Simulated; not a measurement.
## SnSb: single point with RPBE

The system is SnSb.

```xyz
2
Lattice="0.0000 3.4592 3.4592 3.4592 0.0000 3.4592 3.4592 3.4592 0.0000" Properties=species:S:1:pos:R:3 pbc="T T T"
Sb    1.7296    1.7296    1.7296
Sn    0.0000    0.0000    0.0000
```

Measurements of this composition are mostly on another form, of space group No. 166.

```json
{
 "Program": "unnamed code",
 "Task": "single point",
 "Functional": "RPBE",
 "Potentials or basis": "all-electron LAPW, scalar-relativistic",
 "Cutoff": "214 eV (chosen from the basis error)",
 "Basis error allowed": "0.001 eV/atom",
 "k mesh": "7 × 7 × 7",
 "Occupations": "gaussian, width 0.1 eV",
 "Spin": "no spin polarisation"
}
```

| Quantity | Value |
| --- | --- |
| Pressure | 0.7 GPa |
| Band gap on the k mesh | none (metal or under the smearing width) |

Levels at points of the mesh, in eV from the Fermi level:
```tsv
k point	band 21	band 22	band 23	band 24	band 25	band 26
(0.00, 0.00, 0.00)	-1.37	-1.37	-1.37	1.08	1.08	1.08
```

Run time: 14 s on 1 thread of Intel(R) Xeon(R) Processor @ 2.70GHz, on a shared host, peak memory 0.32 GiB.

The run has no spin-orbit coupling, so splittings on Sb are missing.
